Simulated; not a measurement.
The system is EuZn2Sb2.

```
Eu Sb Zn
1.0
     4.51087    0.00000    0.00000
    -2.25543    3.90652    0.00000
     0.00000    0.00000    7.52255
Eu Sb Zn
1 2 2
Direct
  0.00000 0.00000 0.00000
  0.33333 0.66667 0.26743
  0.66667 0.33333 0.73257
  0.33333 0.66667 0.63850
  0.66667 0.33333 0.36150
```

The cell is a database's computed one.

```yaml
Program: an electronic-structure code
Task: relaxation of cell and atoms
Functional: r2SCAN
Dispersion: D3(BJ)-ATM
Potentials_or_basis: built-in PAW
Cutoff: "500 eV (not typed: the program's choice for these potentials)"
k_mesh: 7 × 7 × 4
Occupations: fermi-dirac, width 0.05 eV
Spin: collinear spin, ferromagnetic start
Starting_moments: "[7.0, 0.0, 0.0, 0.0, 0.0] μB"
```

At the start: volume 26.51 Å³/atom.

Where does the relaxation end?

It ends after 5 steps and the volume is 25.94 Å³/atom (-2.1 %); space group P-3m1 (No. 164, to 0.05 Å); moment 6.96 μB per cell.

Step by step:
```
step  energy change (eV)  largest force (eV/Å)  volume (Å³)
   1              0.0000                0.0251       132.56
   2             -0.0092                0.0248       128.61
   3             -0.0111                0.0040       129.76
   4             -0.0112                0.0024       129.71
   5             -0.0106                0.0024       129.71
```

Final structure:
```yaml
crystal:
  lattice:
    - [4.48971, 0.00000, 0.00000]
    - [-2.24486, 3.88821, 0.00000]
    - [0.00000, 0.00000, 7.43049]
  atoms:
    - { symbol: Eu, position: [0.00000, 0.00000, 0.00000] }
    - { symbol: Sb, position: [0.33333, 0.66667, 0.26555] }
    - { symbol: Sb, position: [0.66667, 0.33333, 0.73445] }
    - { symbol: Zn, position: [0.33333, 0.66667, 0.63768] }
    - { symbol: Zn, position: [0.66667, 0.33333, 0.36232] }
```

Caveat: the magnetic or orbital state may not be the lowest; the plane-wave basis is chosen anew once the cell has moved, so the energies of steps on either side of that aren't comparable; a cell with one magnetic atom can't hold antiferromagnetic order, which such compounds often take; without U or exact exchange the f levels are misplaced, which can close gaps and shift moments and volumes; pairwise dispersion overbinds metals, which lowers pressure and volume; the PAW data sets come from PBE, with cores solved anew for the run's functional, which leaves a small shift of forces and pressure.

The run behind this (5 atoms in its input) took 81 s on 2 threads of Intel Xeon 6975P-C (Granite Rapids), with a peak memory of 1.1 GiB. Launch command: `dft run input.yaml --threads 2 --pin off --max-ram 5632MiB --backend cpu --events-out ev --progress --plain --runs-dir out`. The host was shared, so the time is rough. The program was a development build.
